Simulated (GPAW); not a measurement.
Set up this calculation in GPAW 26.7.0, as an ASE script.

```yaml
Task: single point
Functional: HSE06
Potentials_or_basis: GPAW PAW data sets (gpaw-data 1.2.1)
Cutoff: 450 eV
Basis: pw
k_mesh: 4 × 4 × 4
Occupations: fermi-dirac, width 0.05 eV
Spin: no spin polarisation
Maxiter: 60
Ranks: 8
Symmetry: point_group=False
```

Crystal: CsAu.

```
Au Cs
1.0
     4.25800    0.00000    0.00000
     0.00000    4.25800    0.00000
     0.00000    0.00000    4.25800
Au Cs
1 1
Cartesian
  0.0000 0.0000 0.0000
  2.1290 2.1290 2.1290
```

These files were run (other wordings do the same):

run.py

```python
from ase import Atoms
from ase.dft.bandgap import bandgap
from ase.io import write
from ase.parallel import parprint
from gpaw import GPAW, PW

atoms = Atoms(['Au', 'Cs'],
              cell=[[4.258, 0.0, 0.0],
                    [0.0, 4.258, 0.0],
                    [0.0, 0.0, 4.258]],
              scaled_positions=[[0.0, 0.0, 0.0],
                                [0.5, 0.5, 0.5]],
              pbc=True)

calc = GPAW(mode=PW(450),
            xc='HSE06',
            kpts={'size': (4, 4, 4), 'gamma': True},
            occupations={'name': 'fermi-dirac', 'width': 0.05},
            nbands=16,
            convergence={'density': 1e-05, 'energy': 1e-05},
            symmetry={'point_group': False},
            maxiter=60,
            txt='gpaw.txt')
atoms.calc = calc
energy = atoms.get_potential_energy()
forces = atoms.get_forces()
calc.write('gs.gpw')
write('result.traj', atoms)
parprint(f'Energy: {energy:.6f} eV')
parprint('Forces (eV/A):')
parprint(forces.round(4))
parprint('Fermi level:', round(calc.get_fermi_level(), 4), 'eV')
parprint(f'Gap: {bandgap(calc)[0]:.4f} eV, direct: {bandgap(calc, direct=True)[0]:.4f} eV')
```

Potentials or basis: GPAW PAW data sets (gpaw-data 1.2.1), pw.

Run with:

```bash
$ OMP_NUM_THREADS=1 mpirun -n 8 gpaw python run.py
```

It gave:

| Item | Value |
| --- | --- |
| Band gap on the k mesh | 1.10 eV, indirect (least direct gap 1.73 eV) |

Caveat: exact exchange converges slowly with the k mesh, and this mesh is small; the PAW data sets were made with another functional, which shifts forces and pressure a little; spin-orbit coupling is left out, which moves the levels of the heavy elements.

Run time: 23 min on 8 MPI ranks on Intel(R) Xeon(R) 6975P-C (Granite Rapids) (shared host), peak memory 0.19 GiB a rank.
